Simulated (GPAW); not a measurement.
TiMo:

```
Mo Ti
1.0
     1.59357   -2.36042    0.00000
     1.59357    2.36042    0.00000
     0.00000    0.00000    4.25072
Mo Ti
1 1
Direct
  0.00000 0.00000 0.00000
  0.50000 0.50000 0.50000
```

The cell comes from a database or a generator and needn't be the stable form of this composition.

| Quantity | Value |
| --- | --- |
| Program | GPAW 26.7.0 |
| Task | single point |
| Functional | PBEsol |
| Potentials or basis | PAW data sets generated in the run's folder for this functional |
| Cutoff | 600 eV |
| Basis | pw |
| k mesh | 10 × 10 × 6 |
| Occupations | fermi-dirac, width 0.05 eV |
| Spin | no spin polarisation |

On this cell: pressure -6.8 GPa; largest force under 0.003 eV/Å; band gap on the k mesh none (metal or under the smearing width).

The same run follows on a disturbed copy (atoms moved at random, drawn with an rms of 0.05 Å):

```
Mo Ti
1.0
     1.59357   -2.36042    0.00000
     1.59357    2.36042    0.00000
     0.00000    0.00000    4.25072
Mo Ti
1 1
Cartesian
  0.0211 -0.0085 0.0239
  1.5814 -0.0215 2.1206
```

Q: What does the disturbed cell give?

A: The energy (extrapolated to zero smearing) moves by +2.8 meV/atom; pressure -6.7 GPa; largest force 0.252 eV/Å; band gap on the k mesh none (metal or under the smearing width).

Forces in eV/Å, atoms in the order of the input:
```
Mo  -0.200 -0.038 -0.150
Ti   0.200  0.038  0.150
```

Stress tensor (GPa, compression positive):
```
-6.73 -0.02  0.05
-0.02 -7.86  0.01
 0.05  0.01 -5.49
```

Of two timed runs behind this (PBEsol single point; inputs of 2 atoms), the shorter took 69 s of wall time and the longer 2.6 min, on one thread of Intel Xeon Platinum 8488C (Sapphire Rapids). The hosts were shared with other jobs, which can slow a run.
